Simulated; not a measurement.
# Zn (Im-3m): notebook, part 2 of 2

## Step 4: Electrostatic potential, r2SCAN+D3(BJ)

Contents of input.yaml:

```yaml
crystal:
  lattice: { a: 3.138074, b: 3.138074, c: 3.138074, alpha: 90.0, beta: 90.0, gamma: 90.0 }
  space_group: 229
  setting: { hermann_mauguin: Im-3m }
  reduce_to_primitive: true
  atoms:
    - { symbol: Zn, position: [0.0, 0.0, 0.0] }
kpoints:
  mp_grid: { grid: [12, 12, 12] }
scf:
  occupations: { method: cold, width: 0.1 }
hamiltonian:
  xc: r2scan
  dispersion: d3bj
  pseudopotentials: { kind: all_electron, datasets: crystal }
output:
  forces: true
  stress: true
  eigenvalues: true
  write_potential: true
  volumetric_format: npy
```

Potentials or basis: all-electron PAW datasets made for the crystal.

Started as:

```sh
$ dft run input.yaml --threads 1 --pin off --max-ram 2560MiB --backend cpu --events-out ev --progress --plain --runs-dir out
```

Standard output:

```text
Warning: the engine holds no damping parameters fitted to this dispersion correction and functional, so the run takes those fitted to r2scan beside the three-body term, which d3bj leaves out (hamiltonian.dispersion, under Limitations)
Warning: RAYON_NUM_THREADS=1 ignored (pool sized by the plan → 1); use --threads N
crystal.space_group: 229 is read as Im-3m: the typed cell holds Zn2 (Zn 2a). Least distances (Å): Zn–Zn 2.718
hamiltonian.pseudopotentials.datasets: crystal makes datasets for this crystal and solves the spheres of its atoms anew in each pass: cutoff 260.0 eV, the density's 1820.0 eV;, for an error of 0.50 meV an atom under PBE, 0.5 meV for the cell; an energy difference from a run of another recipe may be off by several times the error for the cell, under r2SCAN by more, where some 0.1 meV an atom stays at smaller errors; Zn in spheres of 1.355 Å, 12 of its electrons in bands
Engine: dft, x86_64-unknown-linux-gnu
Pseudopotentials: kind: all_electron
Pseudopotential: Zn, paw, valence charge 12, recommended cutoff 260 eV (normal), crystal/all_electron/r2scan/scalar/gaussian/Zn, Koelling and Harmon's equation, gaussian nucleus
Functional definition: r2SCAN
  parameter k0 = 0.174
  parameter k1 = 0.065
  parameter a1 = 4.9479
  exchange = r2scan_x(k0 = k0, k1 = k1, a1 = a1)
  correlation = r2scan_c
Crystal: 1 atoms, lattice volume = 15.451 Å³
Basis set: ecut = 260 eV, 141 PW (Γ), exchange–correlation on 60×60×60 points (27 copies of the dense FFT grid, shifted against one another)
Bands: 10, of which v1, the nominal top of the filled ones, is band 6 counted from 1 (5 counted from 0)
Symmetry: 48 space group operations
Space group: Im-3m (ITA 229), of the structure as read, at distance tolerance 2.5e-5 Å
k-points: 72 of 1728
Non-local potential: Zn, projectors of the file, l = 0: 1, l = 1: 1, l = 2: 2
PAW form: soft (Blöchl's): semilocal exchange-correlation on the pseudo side does not see the compensation charge
PAW one-centre angular grid: Zn, 590 points (default); XC on its mesh's 1919 points in the sphere
Initial density: superposition of atomic densities (neutral atoms: chi_scale 0, normalization atom)
Initial wavefunctions: pseudopotential atomic-orbital guess
Functional: x = r2scan, c = r2scan; τ floored in thin density (d = 2e-4 eV/Å³)
iter 1 solved again at ethr=1.39e-3 eV; its pass at ethr=1.00e-1 eV (dr2=1.67e-1 eV) is discarded
SCF iter   1: F=—  HF=-48881.285858 eV  |F-HF|=—  |Δ(HF+E_count)|=         —  Δρ=3.09e-2  dr2=1.61e-1  dr2_τ=1.36e-3  ethr=1.39e-3  ⟨swp⟩=3.2  Hψ=4336  notcnv=0
preconditioner: auto → none  [metal: Δε(μ)=0.088 eV  Ē_g=17.183 eV  σ=0.100 eV  W_gap=0.48  n_scr=0 (ndim 8)  ℏωp=32.7 eV  f_vac=0.000  D(μ)=0.60/eV (n_scr^D=0)]
iter 2 solved again at ethr=9.66e-5 eV; its pass at ethr=1.34e-3 eV (dr2=1.16e-2 eV) is discarded
SCF iter   2: F=—  HF=-48881.288759 eV  |F-HF|=—  |Δ(HF+E_count)|=   2.90e-3  S|Δr|=    0.00e0  Δρ=9.06e-3  dr2=1.16e-2  dr2_τ=7.18e-5  ethr=9.66e-5  ⟨swp⟩=2.0  Hψ=3119  notcnv=0
SCF iter   3: F=—  HF=-48881.325533 eV  |F-HF|=—  |Δ(HF+E_count)|=   3.68e-2  S|Δr|=    0.00e0  Δρ=1.02e-2  dr2=1.64e-2  dr2_τ=6.19e-5  ethr=9.64e-5  ⟨swp⟩=3.0  Hψ=1886  notcnv=0  defer=1
SCF iter   4: F=—  HF=-48881.307863 eV  |F-HF|=—  |Δ(HF+E_count)|=   1.77e-2  S|Δr|=    0.00e0  Δρ=1.74e-3  dr2=2.37e-4  dr2_τ=6.75e-8  ethr=9.64e-5  ⟨swp⟩=3.0  Hψ=1537  notcnv=0
SCF iter   5: F=—  HF=-48881.309773 eV  |F-HF|=—  |Δ(HF+E_count)|=   1.91e-3  S|Δr|=    0.00e0  Δρ=3.62e-4  dr2=3.62e-6  dr2_τ=4.84e-7  ethr=1.98e-6  ⟨swp⟩=2.9  Hψ=1752  notcnv=0  defer=1
SCF iter   6: F=—  HF=-48881.309768 eV  |F-HF|=—  |Δ(HF+E_count)|=   4.25e-6  S|Δr|=    0.00e0  Δρ=1.16e-4  dr2=7.88e-7  dr2_τ=4.93e-9  ethr=3.02e-8  ⟨swp⟩=3.3  Hψ=1537  notcnv=0
SCF iter   7: F=—  HF=-48881.309772 eV  |F-HF|=—  |Δ(HF+E_count)|=   3.58e-6  S|Δr|=    0.00e0  Δρ=1.53e-5  dr2=1.62e-8  dr2_τ=3.82e-10  ethr=6.57e-9  ⟨swp⟩=3.0  Hψ=1581  notcnv=0
SCF iter   8: F=-48881.309772 eV  HF=-48881.309772 eV  |F-HF|=1.39e-9  |Δ(HF+E_count)|=   6.61e-9  S|Δr|=    0.00e0  Δρ=2.95e-6  dr2=1.24e-9  dr2_τ=1.43e-11  ethr=1.35e-10  ⟨swp⟩=3.0  Hψ=1264  notcnv=0
SCF 1 converged in 8 iterations: F = -48881.309772 eV  dr2 = 1.24e-9
  Residual-converged pass: ⟨swp⟩=5.0  Hψ=2244  notcnv=0  max |occ|·‖R‖ = 9.9e-9 eV (tolerance 1.0e-8 eV)  dr2=1.25e-9  dr2_τ=1.43e-11  dr2_onsite=2.54e-9  max |Δocc| = 8.2e-12
SCF converged after 8 iterations
Stability not checked: this state was not tested for a lower state beside it, because cold or Methfessel-Paxton smearing, or corrected tetrahedra, fill the levels in a way that the test cannot read (fill_not_monotonic; see scf.lower_state_search)
Free energy (F): -48881.309772 eV
Harris-Foulkes:  -48881.309772 eV  (|F-HF|=1.39e-9)
Internal energy: -48881.308447 eV  (E = F + TS)
E sigma→0 (E₀):  -48881.309330 eV
Entropy (-TS):   -0.001325 eV (-1.325 meV/atom)
Past the cutoff: the bands carry plane waves up to 2.50 times it, of which those up to 1.5 times it add -0.001041 eV an atom, each by itself; the spheres take 0.000700 eV an atom off the energy for waves past 2.50 times it
Past the cutoffs: a stress includes 0.0039 GPa for waves and charges beyond them, in addition to the slope of what the spheres take
In the spheres:  the bands' charges fall short by 6.2e-7 e at most (sound up to 1e-3)
Fermi energy:    13.573982 eV
--- Per-component energies (eV) ---
  E_band       = 75.388129
  E_kinetic    = 58.856969
  E_local      = -646.417944  (includes V_loc(G=0)·N_el)
  E_nonlocal   = -236.031285
  E_hartree    = 348.450401
  E_xc         = -26.419625
  E_vxc        = -37.190381  (∫ρ·V_xc dr)
  E_paw        = -50432.786498  (= ΣΔE_a)
  E_vpaw       = -3019.022249  (= ΣTr[D̂ρ^β])
  E_vtau       = 2.716110  (kinetic-family band-sum trace: ∫τ·v_τ [+ j·A + Jᵃ·Aᵃ] dr)
  E_ewald      = -1202.350342
  E_disp       = -0.187525  (pairwise vdW)
  E_smearing   = -0.001325  (= −TS)
  E_closure    = 3255.577402  (closes the sum)
  Σ components = -48881.309772   (vs F -48881.309772, Δ=0.00e0)
  The terms above E_closure are by the made datasets' own strengths, without shells solved beside the bands.
--- Forces (eV/Å), atoms counted from 1 ---
  atom   1  Zn    -0.00000000     0.00000000    -0.00000000
  max |Σ_I F_I| component: 1.93e-32 eV/Å
--- Stress (GPa, compression-positive) ---
       -7.131479      -0.000000      -0.000000
        0.000000      -7.131479      -0.000000
        0.000000      -0.000000      -7.131479
  P = ⅓ Tr σ = -7.1315 GPa (-71.315 kbar)
--- Band table (eV; the first three rows and the last of 72) ---
  k-point 0: bands = ["2.7221", "5.5115", "5.5115", "5.5115", "6.0115", "6.0115", "33.6839", "33.6839"]
  k-point 1: bands = ["2.9516", "5.4905", "5.5161", "5.5633", "5.9923", "6.0128", "30.5648", "32.0980"]
  k-point 2: bands = ["3.6123", "5.4333", "5.5424", "5.7076", "5.9560", "6.0169", "26.1603", "29.9543"]
  k-point 71: bands = ["4.9285", "4.9285", "6.2733", "6.2733", "6.2733", "17.9851", "17.9851", "17.9851"]
```

v_z.tsv:

```text
# z_ang	v_es[eV]	v_tot[eV]
# format = dft-planar-average/11
# xc	r2scan
# density_cutoff_ev	1820
# datasets	Zn=:simpson_from_first_knot:soft
# lattice	-1.569037000	1.569037000	1.569037000
# lattice	1.569037000	-1.569037000	1.569037000
# lattice	1.569037000	1.569037000	-1.569037000
# sites	1
# site	30	0.000000000	0.000000000	0.000000000
0.000000	9.388246e0	-1.666160e0
0.135883	9.488348e0	-1.556937e0
0.271765	9.782719e0	-1.210598e0
0.407648	1.025060e1	-6.705673e-1
0.543530	1.085294e1	1.527400e-2
0.679413	1.153140e1	8.064270e-1
[... 12 lines left out ...]
2.445887	9.782719e0	-1.210598e0
2.581769	9.488348e0	-1.556937e0
```

Wall time 3.2 s (1 thread of Intel Xeon 6975P-C (Granite Rapids), shared host); peak memory 0.39 GiB.

Results:

```yaml
Free_energy: -48881.3098 eV
Pressure: -7.1 GPa
Band_gap_on_the_k_mesh: none (metal or under the smearing width)
```

Caveat: pairwise dispersion overbinds metals, which lowers pressure and volume; the dispersion damping was fitted for another functional or another form of the correction.

## Step 5: Electrostatic potential, PBEsol+D4, collinear spin, random start

Contents of input.yaml:

```yaml
crystal:
  lattice:
    - [-1.569037, 1.569037, 1.569037]
    - [1.569037, -1.569037, 1.569037]
    - [1.569037, 1.569037, -1.569037]
  atoms:
    - { symbol: Zn, position: [0.0, 0.0, 0.0], spin: 1.0 }
kpoints:
  mp_grid: { grid: [4, 4, 4] }
scf:
  occupations: { method: gaussian, width: 0.05 }
hamiltonian:
  xc: pbesol
  dispersion: d4
  pseudopotentials: { kind: all_electron, datasets: crystal }
magnetization:
  spin_polarized: true
  initial_magnetization: 1.0
  spin_locking: { lock_magnetization: hard }
output:
  forces: true
  stress: true
  eigenvalues: true
  write_potential: true
  volumetric_format: npy
```

Potentials or basis: all-electron PAW datasets made for the crystal.

Started as:

```sh
$ dft run input.yaml --threads 1 --pin off --max-ram 2560MiB --backend cpu --events-out ev --progress --plain --runs-dir out
```

Standard output:

```text
Warning: RAYON_NUM_THREADS=1 ignored (pool sized by the plan → 1); use --threads N
hamiltonian.pseudopotentials.datasets: crystal makes datasets for this crystal and solves the spheres of its atoms anew in each pass: cutoff 260.0 eV, the density's 1040.0 eV; for an error of 0.50 meV an atom under PBE, 0.5 meV for the cell; an energy difference from a run of another recipe may be off by several times the error for the cell, under r2SCAN by more, where some 0.1 meV an atom stays at smaller errors; Zn in spheres of 1.355 Å, 12 of its electrons in bands
[... 2 set-up lines as earlier in the session ...]
Pseudopotential: Zn, paw, valence charge 12, recommended cutoff 260 eV (normal), crystal/all_electron/pbesol/scalar/gaussian/Zn, Koelling and Harmon's equation, gaussian nucleus
Functional definition: PBEsol
  exchange = pbesol_x
  correlation = pbesol_c
a search for the magnetic state begins, with frozen cores and fixed partial waves. It gives no result and prints no iterations
the search for the magnetic state of this step took 7 SCF iterations with frozen cores. It stayed in its first state, in which the spheres begin
Crystal: 1 atoms, lattice volume = 15.451 Å³
Basis set: ecut = 260 eV, 141 PW (Γ), exchange–correlation on 30×30×30 points (8 copies of the dense FFT grid, shifted against one another)
Bands: 11, of which v1, the nominal top of the filled ones, is band 6 counted from 1 (5 counted from 0)
[... 1 set-up line as earlier in the session ...]
[... 53 lines left out ...]
  E_smearing   = -0.010288  (= −TS)
  E_closure    = 3257.137358  (closes the sum)
  Σ components = -48833.355707   (vs F -48833.355707, Δ=0.00e0)
  The terms above E_closure are by the made datasets' own strengths, without shells solved beside the bands.
--- Forces (eV/Å), atoms counted from 1 ---
  atom   1  Zn    -0.00000000    -0.00000000    -0.00000000
  max |Σ_I F_I| component: 1.77e-32 eV/Å
--- Stress (GPa, compression-positive) ---
       10.496953      -0.000000       0.000000
       -0.000000      10.496953       0.000000
        0.000000      -0.000000      10.496953
  P = ⅓ Tr σ = 10.4970 GPa (104.970 kbar)
--- Band table (eV; the first three rows and the last of 16) ---
  k-point 0 ↑: bands = ["2.5987", "5.7513", "5.7513", "5.7513", "6.2795", "6.2795", "31.9767", "31.9767", "31.9767", "33.2643"]
  k-point 1 ↑: bands = ["4.3609", "5.5899", "5.9228", "6.1644", "6.2033", "6.2930", "20.9954", "26.7040", "27.6228", "29.4705"]
  k-point 2 ↑: bands = ["5.0135", "5.4308", "6.2489", "6.3148", "6.6224", "10.2624", "12.0999", "24.1855", "25.5050", "28.0958"]
  k-point 7 ↓: bands = ["5.5040", "5.5040", "6.7443", "6.7443", "6.7443", "18.3818", "18.3818", "18.3818", "21.4291", "22.7708"]
```

v_z.tsv:

```text
# z_ang	v_es[eV]	v_tot_up[eV]	v_tot_dn[eV]
# format = dft-planar-average/11
# xc	pbesol
# density_cutoff_ev	1040
# datasets	Zn=:simpson_from_first_knot:soft
# lattice	-1.569037000	1.569037000	1.569037000
# lattice	1.569037000	-1.569037000	1.569037000
# lattice	1.569037000	1.569037000	-1.569037000
# sites	1
# site	30	0.000000000	0.000000000	0.000000000
0.000000	9.406318e0	-1.885029e0	-4.521344e-1
0.181177	9.586313e0	-1.660802e0	-2.342063e-1
0.362354	1.010491e1	-1.010081e0	3.847798e-1
0.543530	1.088595e1	-1.665892e-2	1.328299e0
0.724707	1.179755e1	1.158211e0	2.487997e0
0.905884	1.266847e1	2.300535e0	3.679193e0
1.087061	1.332245e1	3.196222e0	4.654281e0
1.268238	1.365528e1	3.683705e0	5.197533e0
1.449414	1.365528e1	3.683705e0	5.197533e0
1.630591	1.332245e1	3.196222e0	4.654281e0
1.811768	1.266847e1	2.300535e0	3.679193e0
1.992945	1.179755e1	1.158211e0	2.487997e0
2.174121	1.088595e1	-1.665892e-2	1.328299e0
2.355298	1.010491e1	-1.010081e0	3.847798e-1
2.536475	9.586313e0	-1.660802e0	-2.342063e-1
```

Wall time 2 s (1 thread of Intel Xeon 6975P-C (Granite Rapids), shared host); peak memory 0.38 GiB.

The run converged, but some of its settings lie outside the range that counts as converged (typed here: kpoints.mp_grid.grid = 4 × 4 × 4), so its numbers aren't taken as properties of the crystal.

What came out:

| Quantity | Value |
| --- | --- |
| Free energy | -48833.3557 eV |
| Pressure | 10.5 GPa |
| Absolute moment | 1.00 μB per cell |
| Site moments | Zn +0.56 μB |

Caveat: the k mesh is coarse (spacing up to 0.71 Å⁻¹), so the values aren't converged; the program warned that the printed levels may be off, so bands, gaps and densities of states are rough; the total moment is fixed, so each spin has its own Fermi level.
